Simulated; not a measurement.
# Gd2Cl3: what a change of kpoints.mp_grid.grid does

Level of theory: PBE, collinear spin, scalar-relativistic; plane waves to 420 eV (PAW set soft_2), k-mesh 8×8×4. These are the settings of the reference run.

Cell:

```
Gd Cl
1.0
     7.87913   -1.98472   -0.04726
     7.87913    1.98472   -0.04726
    -4.93967    0.00000    9.22598
Gd Cl
4 6
Direct
  0.41178 0.41178 0.05019
  0.58822 0.58822 0.94981
  0.13897 0.13897 0.29403
  0.86103 0.86103 0.70597
  0.65990 0.65990 0.50385
  0.34010 0.34010 0.49615
  0.77469 0.77469 0.88226
  0.22531 0.22531 0.11774
  0.95450 0.95450 0.26003
  0.04550 0.04550 0.73997
```

The reference run of this cell is solved again as a single point with these keys changed:

| key | reference run | changed run |
| --- | --- | --- |
| kpoints.mp_grid.grid | [8, 8, 4] | [6, 6, 3] |

Q: How does the changed run end?

A: 

```
                                    quantity  reference run  changed run
energy, changed less reference (meV an atom)              0          0.0
                              pressure (GPa)            0.0          0.0
                        largest force (eV/Å)           0.00         0.00
                        gap on the mesh (eV)           0.16         0.17
                     moment of the cell (μB)          28.00        28.00
```

The results hardly move, so this setting matters little here. It took 31 iterations.

Caveats: the reference run: Gd without a U keeps its half-filled shell, but its 4f levels lie too near the Fermi level; the reference run: open f or d shells may hold a state above the lowest; a single point, atoms not relaxed again; semilocal functionals make gaps too small and can close them.

Time and hardware: of two timed runs behind this (inputs of 10 atoms), the shorter needed 37 s of wall time and the longer 8.9 min, on 8 threads of Arm Neoverse V1. Among them: PBE cell relaxation, 8.9 min. Launch command: `dft run input.yaml --threads 8 --pin off --max-ram 14336MiB --backend cpu --events-out ev --progress --plain --runs-dir out`. The hosts were shared, so the times are rough. The program was a development build.
